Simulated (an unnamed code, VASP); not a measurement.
**Cross-check of B26P26S (V_B-S_P) between VASP and the unnamed code**

One calculation is typed for both programs; each brings its own data sets. How far apart do they land? The cell is taken from a series of runs on this material, whose earlier steps may have relaxed, scaled, displaced or heated it; both programs get it as it stands.

Method: plane waves, with VASP 6.6.1 beside it; r2SCAN, in the unnamed code.

## (1) Starting point

The cell holds 53 atoms: 26 B, 26 P and 1 S. Cell: a = 9.623 Å, b = 9.623 Å, c = 9.623 Å, α = 60.0°, β = 60.0°, γ = 60.0°. It derives from BP (BP (F-43m)). Nearest the centre at fractional (0.625, 0.292, 0.625): S53 at 0.95 Å, P39 at 2.42 Å, P45 at 2.42 Å, P37 at 2.42 Å, B23 at 2.46 Å, B15 at 2.46 Å, B21 at 2.46 Å, P38 at 3.33 Å. The cell carries charge −3.

Coordinates:

```xyz
53
Lattice="0.0000 6.8046 6.8046 6.8046 0.0000 6.8046 6.8046 6.8046 0.0000" Properties=species:S:1:pos:R:3 pbc="T T T"
B     0.0044    6.8065    6.8049
B     2.2755    9.0768    6.8039
B     4.5508    4.5349    0.0342
B     2.2687    0.0050    2.2645
B     4.5507    2.3068    2.2619
B     6.7866    4.5338    2.2609
B     4.5455    0.0096    4.5413
B     6.8089    9.0779   11.3383
B     9.0732    4.5375    4.5369
B     0.0035    2.2723    2.2715
B     2.2735    4.5424    2.2694
B    11.3391    6.8033    9.0712
B     2.2662    2.3067    4.5466
B     4.5346    4.5397    4.5305
B     6.7775    6.8083    4.5353
B     4.5379    2.2733    6.8049
B     6.8081    4.5447    6.8041
B     9.0706    6.8201    6.8386
B     0.0386    4.5349    4.5470
B     9.0754    6.8034   11.3350
B     4.5397    9.0469    4.5356
B     2.2654    4.5338    6.7827
B     4.5395    6.8085    6.7739
B     4.5413    4.5376    9.0692
B     6.8431    6.8204    9.0665
B     9.0699    9.0558    9.0657
P     3.4015    3.3850    3.3974
P     5.6740    5.6687    3.3956
P     7.9399    7.9548    3.4159
P     5.6729    3.4046    5.6688
P     7.9401    5.6890    5.6818
P    10.1945    7.9443    5.6712
P     7.9405    3.4050    7.9365
P    10.2059    5.6705    7.9160
P    12.4775    7.9416    7.9360
P     3.3999    5.6690    5.6699
P     7.9091   10.1777    5.7059
P     5.6859    5.6891    7.9360
P     7.9088    7.9794    7.9046
P    10.1974   10.2105    7.9374
P     7.9199    5.6705   10.2018
P    10.2046    7.9429   10.2005
P    12.4906   10.2090   10.2204
P     3.4196    7.9548    7.9360
P     5.7100   10.1773    7.9047
P     7.9413   12.4659    7.9372
P     5.6751    7.9442   10.1902
P     7.9414   10.2103   10.1931
P    10.2098   12.4788   10.2058
P     7.9398    7.9416   12.4732
P    10.2244   10.2088   12.4864
P    12.4798   12.4629   12.4757
S     5.6884    7.9574    5.6844
```

## (2) the unnamed code: single point, r2SCAN

The unnamed code runs on its PAW soft_1 files.

A single point takes one fixed geometry, so differences don't come from the geometry; what else differs is listed under the comparison.

The input, input.yaml:

```yaml
crystal:
  checkpoint: "../qm3_M1.relax.run"
  host: checkpoint
total_charge: -3
basis:
  ecutwfc: 500
  xc_grid: 2
hamiltonian:
  xc: r2scan
  pseudopotentials: { kind: paw, paw: { folder: soft_1 } }
kpoints:
  mp_grid: { grid: [2, 2, 2], shift: [0.5, 0.5, 0.5] }
magnetization:
  spin_polarized: true
  initial_magnetization: 1
  spin_locking: { lock_magnetization: hard }
scf:
  occupations: { method: fixed }
  max_iter: 60
output:
  forces: true
  eigenvalues: true
  charged_corrections:
    epsilon: 9.31
    static_epsilon: 9.42
    defect_position: [0.625, 0.291667, 0.625]
  eigenstates: { localisation: true }
  populations: true
  efg: {}
checkpoint:
  read: "../qm3_M1.relax.run"
  write: "../qm3_M1.point.run"
  compress: false
  write_wavefunctions: false
  write_every: 100000
```

Started as:

```bash
> dft run input.yaml --threads 4 --pin off --max-ram 7536MiB --backend cpu --events-out ev --progress --plain --runs-dir out
```

Numbers of over 12 decimals in the logs are rounded to 6 here.

The log of the run:

```text
Warning: This run holds its total moment fixed (magnetization.spin_locking.lock_magnetization: hard) and mixes its density by anderson or broyden (scf.mixing.algorithm, typed or taken by auto). Slabs with a fixed moment have converged under broyden above another state at the same moment, at the default mixing steps and at smaller ones, and under scf.lower_state_search: standard, light or off a state that such a mixer [...]
crystal.checkpoint: the structure is that of <dir>, a `relax` run, at its step 5: its result, under r2scan at a charge of -3 e; 53 atoms read, 0 with a starting moment; crystal.structure_sha256 for this input is
Engine: dft, aarch64-unknown-linux-gnu
Pseudopotentials: kind: paw
Pseudopotential: B, paw, valence charge 3, recommended cutoff 500 eV (meta_gga), soft_1/B.paw
Pseudopotential: P, paw, valence charge 5, recommended cutoff 500 eV (meta_gga), soft_1/P.paw
Pseudopotential: S, paw, valence charge 6, recommended cutoff 500 eV (meta_gga), soft_1/S.paw
Functional definition: r2SCAN
  parameter k0 = 0.174
  parameter k1 = 0.065
  parameter a1 = 4.9479
  exchange = r2scan_x(k0 = k0, k1 = k1, a1 = a1)
  correlation = r2scan_c
Crystal: 53 atoms, lattice volume = 630.129 Å³
Basis set: ecut = 500 eV, 16049 PW (Γ), exchange–correlation on 144×144×144 points (8 copies of the dense FFT grid, shifted against one another)
Bands: 162, of which v1, the nominal top of the filled ones, is band 109 counted from 1 (108 counted from 0)
Symmetry: 1 space group operations
Space group: P1 (ITA 1), of the structure as read, at distance tolerance 8.6e-5 Å
Magnetic group: BNS 1.1 (UNI 1), of the structure as read, at distance tolerance 8.6e-5 Å
k-points: 4 of 8 (time reversal used)
Non-local potential: B, projectors of the file, l = 0: 2, l = 1: 2, l = 2: 1
Non-local potential: P, projectors of the file, l = 0: 2, l = 1: 2, l = 2: 1
Non-local potential: S, projectors of the file, l = 0: 2, l = 1: 2, l = 2: 1
PAW form: soft (Blöchl's): semilocal exchange-correlation on the pseudo side does not see the compensation charge
PAW frozen core: B, regenerated for the run's functional (the file was generated under x = pbe(κ = 0.804, μ = 0.219515), c = pbe(β = 0.066725))
PAW frozen core: P, regenerated for the run's functional (the file was generated under x = pbe(κ = 0.804, μ = 0.219515), c = pbe(β = 0.066725))
PAW frozen core: S, regenerated for the run's functional (the file was generated under x = pbe(κ = 0.804, μ = 0.219515), c = pbe(β = 0.066725))
PAW one-centre angular grid: B, 302 points (default); XC on 223 of its mesh's 2233 points in the sphere
PAW one-centre angular grid: P, 302 points (default); XC on 160 Gauss nodes
PAW one-centre angular grid: S, 302 points (default); XC on 160 Gauss nodes
Initial density: read from a saved state, or passed on in memory by an earlier SCF of this step, an earlier step, the calling program or the single point that the run made first
Stability of the state it starts from, as read at its close in the collinear treatment: not read, because the mixer in use, unlike msr1, does not test its closes by its own steps (another_mixer); its run was given moments
Starting moments: Σ|m| = 1 μB on 53 of 53 sites; this step starts from the density that it was given
Initial wavefunctions: those read from a saved state, or passed on in memory by an earlier step or the calling program
Functional: x = r2scan, c = r2scan; τ floored in thin density (d = 2e-4 eV/Å³)
SCF iter   1: F=—  HF=-24706.723592 eV  |F-HF|=—  |Δ(HF+E_count)|=         —  Δρ=4.95e-7 (↑4.95e-7 ↓4.93e-7)  dr2=4.88e-9  dr2_τ=3.14e-11  dr2_m=1.40e-11  M=1.000 μB ∫|m|=1.017 μB  β_m=1.20  ethr=7.15e-12  ⟨swp⟩=3.5  Hψ=3056  notcnv=0
preconditioner: auto → Resta (q_TF=auto, 2.284 Å⁻¹)  ε∞=4.7  [insulator: Δε(μ)=0.098 eV  Ē_g=11.309 eV  n_scr=136 (ndim 8)  ℏωp=21.8 eV  f_vac=0.000  ε∞_Penn≈4.7]
spin=Collinear: Resta preconditioning applied to the charge; magnetization (m = ρ↑ − ρ↓) channel mixes plain (no charge-response kernel on spin).
SCF iter   2: F=-24706.723592 eV  HF=-24706.723592 eV  |F-HF|=1.51e-9  |Δ(HF+E_count)|=   1.03e-9  Δρ=3.79e-7 (↑3.79e-7 ↓3.77e-7)  dr2=2.93e-9  dr2_τ=1.79e-11  dr2_m=1.27e-12  M=1.000 μB ∫|m|=1.017 μB  ethr=2.25e-12  ⟨swp⟩=2.0  Hψ=2196  notcnv=0
SCF 1 converged in 2 iterations: F = -24706.723592 eV  dr2 = 2.93e-9
[...]
atom  53  P  V_zz =    +0.919291   η = 0.6453   by run symmetry: allowed
            electrostatic potential = -1494.931506 V   contact ρ = 16084.510118 e/Å³   contact ρ_s (e/Å³): all electrons +0.063944, valence +0.063923
--- Charged-cell corrections in eV (Makov–Payne, q = -3.000 e, ε = 9.310 of the electrons, 9.420 with the ions) ---
  F (periodic)     = -24706.723592  (uncorrected; the corrections below are reported, never added to it)
  E_corr1          = +2.344829  (monopole, q²α_M/2εL)
  F Makov-Payne    = n/a  (the rows are of the electrons' constant alone; dft place-levels tells what screens the charge)
  no potential alignment in this run, which stands beside a crystal: run the host's input off dft write-host-input, and read the two finished runs by dft place-levels (neither reads a slab, a wire or a sheet, whose cell leaves a vacuum)
--- Band table (eV; the first three rows and the last of 8) ---
  k-point 0 ↑: bands = [... 105 lower, 8.4204, 10.1017, 10.1020, 10.7602, 10.8579, 10.8582, 11.0932, 11.0969, ... 49 higher]
  k-point 1 ↑: bands = [... 105 lower, 8.5380, 9.0796, 9.9109, 10.7050, 11.5617, 11.6838, 11.7008, 11.7399, ... 49 higher]
  k-point 2 ↑: bands = [... 105 lower, 8.5379, 9.0796, 9.9110, 10.7053, 11.5616, 11.6839, 11.7009, 11.7401, ... 49 higher]
  k-point 3 ↓: bands = [... 105 lower, 8.5590, 9.0966, 9.9228, 10.7755, 11.5987, 11.7290, 11.7426, 11.7667, ... 49 higher]
--- Löwdin populations: 53 sites ---
  site symbol       q [e]    m [muB]
     0      B      3.6675     0.0173
     1      P      4.3304     0.0107
     2      B      3.6721     0.0200
     3      P      4.3397     0.0151
     4      B      3.6704     0.0098
     5      P      4.3502     0.0167
     6      B      3.6744     0.0230
     7      P      4.3446     0.0184
     8      B      3.6705     0.0098
     9      P      4.3502     0.0167
    10      B      3.6590     0.0119
    11      P      4.3438     0.0098
    12      B      3.6781     0.0151
    13      P      4.3431     0.0224
    14      B      3.6675     0.0173
    15      P      4.3304     0.0107
    16      B      3.6744     0.0230
    17      P      4.3446     0.0184
    18      B      3.6721     0.0200
    19      P      4.3398     0.0151
    20      B      3.6687     0.0204
    21      S      5.5756     0.0176
    22      B      3.6698     0.0191
    23      P      4.7615     0.0038
[...]
45      P      4.3408     0.0145
    46      P      4.3455     0.0160
    47      B      3.6744     0.0230
    48      P      4.3446     0.0184
    49      B      3.6705     0.0098
    50      P      4.3501     0.0167
    51      B      3.6589     0.0119
    52      P      4.3439     0.0099
  spilling = 0.009454 (of n_electrons = 217.000000)
```

It took 41 s on 4 threads of Arm Neoverse V2, shared host; peak memory 3 GiB.

## (3) VASP: single point, r2SCAN

The same cell, functional and mesh now go to VASP, with its own data sets.

Lines of VASP's logs that name or quote its potential files are left out.

The input, INCAR:

```
SYSTEM = B26P26S
PREC = Accurate
ENCUT = 460
EDIFF = 1E-06
NELM = 200
ISMEAR = 0
SIGMA = 0.01
LREAL = Auto
ALGO = Normal
METAGGA = R2SCAN
LASPH = .TRUE.
NELECT = 217
NBANDS = 152
ISPIN = 2
MAGMOM = 0.01 0.01 0 0.01 0 0 0.01 0.01 0.01 0.01 0.01 0.01 0 0.01 0.01 0.01 0.01 0 0 0.01 0.01 0 0.01 0.01 0 0 0 0.01 0.01 0.01 0.01 0 0.01 0 0.01 0.01 0 0.01 0 0.01 0 0.01 0.01 0.01 0 0.01 0 0.01 0.01 0.01 0.01 0 0.01
LORBIT = 11
LWAVE = .FALSE.
LCHARG = .FALSE.
ISIF = 2
ISYM = 0
NUPDOWN = 1
GGA_COMPAT = .FALSE.
LMIXTAU = .TRUE.
KPAR = 4
```

The input, POSCAR:

```
B26P26S
1.0
    0.0000000000      6.8045562257      6.8045562257
    6.8045562257      0.0000000000      6.8045562257
    6.8045562257      6.8045562257      0.0000000000
B P S
26 26 1
Direct
    0.9998451025      0.0002013777      0.0004478090
    0.9997094266      0.0001944523      0.3342170450
    0.0013388087      0.0036845060      0.6651050285
    0.0000609885      0.3327283453      0.0006754517
    0.0013208164      0.3310946350      0.3376848739
    0.0005941482      0.3316719107      0.6656887385
    0.0003977513      0.6669907752      0.0010113316
    0.9998690451      0.6664141337      0.3342244262
    0.0000898693      0.6666593241      0.6667422331
    0.3336264458      0.0001977607      0.0003174913
    0.3334769019      0.0000301918      0.3340768599
    0.3332660913      0.9998474433      0.6665558270
    0.3370671212      0.3311078471      0.0019314980
    0.3332748722      0.3325275359      0.3338786132
    0.3355125781      0.3309973023      0.6650318694
    0.3336212180      0.6664349487      0.0004634433
    0.3336450044      0.6662818800      0.3342419823
    0.3371380995      0.6678642998      0.6651479836
    0.6645013040      0.0037208985      0.0019455109
    0.6659568169      0.9998436825      0.3338757086
    0.6644617755      0.0020847487      0.6650692382
    0.6650723333      0.3317107225      0.0012198525
    0.6644702898      0.3310245614      0.3361075455
    0.6661399560      0.6666794479      0.0007141072
    0.6645398196      0.6678757692      0.3377815797
    0.6651102670      0.6671849574      0.6657294500
    0.2484277680      0.2508492919      0.2490315644
    0.2491160572      0.2499003599      0.5839554865
    0.2520984714      0.2499020746      0.9169439624
    0.2498683796      0.5832170576      0.2504771252
    0.2520941714      0.5829041760      0.5839701677
    0.2513743633      0.5820721082      0.9161218092
    0.2499073650      0.9164371651      0.2504948382
    0.2484113913      0.9149297255      0.5849309199
    0.2498433843      0.9164282706      0.9172639625
    0.5833651834      0.2498900647      0.2497584765
    0.5859698960      0.2525760901      0.9097537398
    0.5833714075      0.5829017098      0.2527033060
    0.5860198369      0.5756430709      0.5866395860
    0.5841996220      0.5822781669      0.9163354295
    0.5843440829      0.9149148030      0.2489978482
    0.5833479429      0.9157257201      0.5839459885
    0.5833477178      0.9186503319      0.9169664220
    0.9163862859      0.2498868350      0.2526589912
    0.9090937179      0.2525767339      0.5865680993
    0.9156962469      0.2507576725      0.9162962814
    0.9155101151      0.5820514067      0.2519660261
    0.9157086109      0.5822733758      0.5847936093
    0.9166483496      0.5832022721      0.9172341277
    0.9166692800      0.9164030688      0.2504381387
    0.9163572130      0.9186507852      0.5839261774
    0.9154725791      0.9179536402      0.9160769175
    0.5844155881      0.2509621118      0.5850050126
```

The input, KPOINTS:

```
Points of the shifted mesh
8
Reciprocal
 0.2500000000  0.2500000000  0.2500000000 1
 0.2500000000  0.2500000000  0.7500000000 1
 0.2500000000  0.7500000000  0.2500000000 1
 0.2500000000  0.7500000000  0.7500000000 1
 0.7500000000  0.2500000000  0.2500000000 1
 0.7500000000  0.2500000000  0.7500000000 1
 0.7500000000  0.7500000000  0.2500000000 1
 0.7500000000  0.7500000000  0.7500000000 1
```

Potentials, in the order of the species: B, P and S (PBE family, release 64).

Started as:

```bash
> mpirun -np 8 vasp_std
```

The log of the run:

```text
[banner, memory and clock lines left out]
running    8 mpi-ranks, on    1 nodes
[...]
|                                                                             |
|           W    W    AA    RRRRR   N    N  II  N    N   GGGG   !!!           |
|           W    W   A  A   R    R  NN   N  II  NN   N  G    G  !!!           |
|           W    W  A    A  R    R  N N  N  II  N N  N  G       !!!           |
|           W WW W  AAAAAA  RRRRR   N  N N  II  N  N N  G  GGG   !            |
|           WW  WW  A    A  R   R   N   NN  II  N   NN  G    G                |
|           W    W  A    A  R    R  N    N  II  N    N   GGGG   !!!           |
|                                                                             |
|     For optimal performance we recommend to set                             |
|       NCORE = 2 up to number-of-cores-per-socket                            |
|     NCORE specifies how many cores store one orbital (NPAR=cpu/NCORE).      |
|     This setting can greatly improve the performance of VASP for DFT.       |
[...]
DAV:   5    -0.482520419813E+03   -0.36820E-01   -0.36715E-01  6064   0.119E+00BRMIX: very serious problems
 the old and the new charge density differ
 old charge density:   214.00000 new  217.00000
BRMIX: very serious problems
 the old and the new charge density differ
 old charge density:   214.00000 new  217.00000
BRMIX: very serious problems
 the old and the new charge density differ
 old charge density:   214.00000 new  217.00000
BRMIX: very serious problems
 the old and the new charge density differ
 old charge density:   214.00000 new  217.00000
    0.418E+01
DAV:   6    -0.451523884224E+03    0.30997E+02   -0.26500E+01  5528   0.113E+01    0.260E+01
DAV:   7    -0.422687538541E+03    0.28836E+02   -0.76010E+00  6072   0.648E+00    0.593E+00
DAV:   8    -0.428607806629E+03   -0.59203E+01   -0.10497E+01  5304   0.774E+00    0.313E+00
DAV:   9    -0.430424514378E+03   -0.18167E+01   -0.13263E+00  5392   0.328E+00    0.239E+00
[...]
DAV:  18    -0.430429319219E+03   -0.19423E-05   -0.10979E-06  3240   0.289E-03    0.655E-03
DAV:  19    -0.430429322924E+03   -0.37050E-05   -0.20569E-06  3768   0.434E-03    0.426E-03
DAV:  20    -0.430429323320E+03   -0.39674E-06   -0.29460E-07  2904   0.153E-03
   1 F= -.43042932E+03 E0= -.43042932E+03  d E =-.173797E-12  mag=     1.0000
```

Hardware: 8 MPI ranks of Intel Xeon 6975P-C (Granite Rapids), shared host.

Parts of OUTCAR (step 3):

```text
  FREE ENERGIE OF THE ION-ELECTRON SYSTEM (eV)
  ---------------------------------------------------
  free  energy   TOTEN  =      -430.4293233205 eV

  energy  without entropy=     -430.4293233205  energy(sigma->0) =     -430.42932332

 magnetization (x)
# of ion       s       p       d       tot
------------------------------------------
    1        0.004   0.001   0.000   0.005
    2        0.005   0.001   0.000   0.006
    3        0.002   0.001   0.000   0.003
    4        0.006   0.002   0.000   0.008
    5        0.002   0.001   0.000   0.003
    6        0.003   0.000   0.000   0.003
    7        0.005   0.001   0.000   0.005
    8        0.004   0.001   0.000   0.005
    9        0.006   0.002   0.000   0.008
   10        0.005   0.001   0.000   0.006
   11        0.007   0.001   0.000   0.008
   12        0.004   0.002   0.000   0.006
   13        0.002   0.001   0.000   0.003
[...]
--------------------------------------------------
tot          0.156   0.093   0.000   0.249

[... 1 further part left out ...]
```

The run ends at a pressure of 7.97 GPa, with forces up to 0.048 eV/Å.

## (4) Side by side

Known differences besides the potentials themselves: VASP starts from the moments at which the unnamed code ended; VASP keeps PBE cores, the unnamed code makes them for the functional; fixed occupations in the unnamed code, narrow Gaussian smearing in VASP; the cutoff is 500 eV in the unnamed code and 460 eV in VASP (PREC = Accurate, projectors in real space). Total energies have different zeros and are not compared.

Compared:

```
                             quantity  unnamed  VASP  difference
total moment, fixed by the input (μB)    1.00  1.00        0.00
```

The largest component of a force difference here is 31 meV/Å. The cell carries a charge of -3 e against a uniform background, so its pressure also hangs on how the neutralising background is counted, and in a defect's cell a gap may be the spacing between its levels.

## (5) What came out

```yaml
difference_in_total_moment_fixed_by_the_input_single_point_r2scan: 0 μB
r_m_s_force_difference_single_point_r2scan: 7.4 meV/Å
```

The r.m.s. force difference is 7.4 meV/Å (single point, r2SCAN), within the 12 meV/Å picked in this series as the mark of a large difference. The single point, r2SCAN pair compares unlike magnetic states, so its differences don't measure the programs. How closely two codes agree says nothing of how well the functional describes the real material.

[Lines on the potential files, build, host, timing and source positions are cut from VASP's logs without a mark.]

[Logs are printed without paths, hosts, clocks, repeated set-up lines and the standing remarks that a program may print on its own settings, such as how far it seeks lower states.]

[Hosts, paths, dates, database ids (printed as entryN), source tags and the programs' standing remarks are cut or masked in the printed files.]

[VASP runs that did not converge can be left out without a line of their own.]
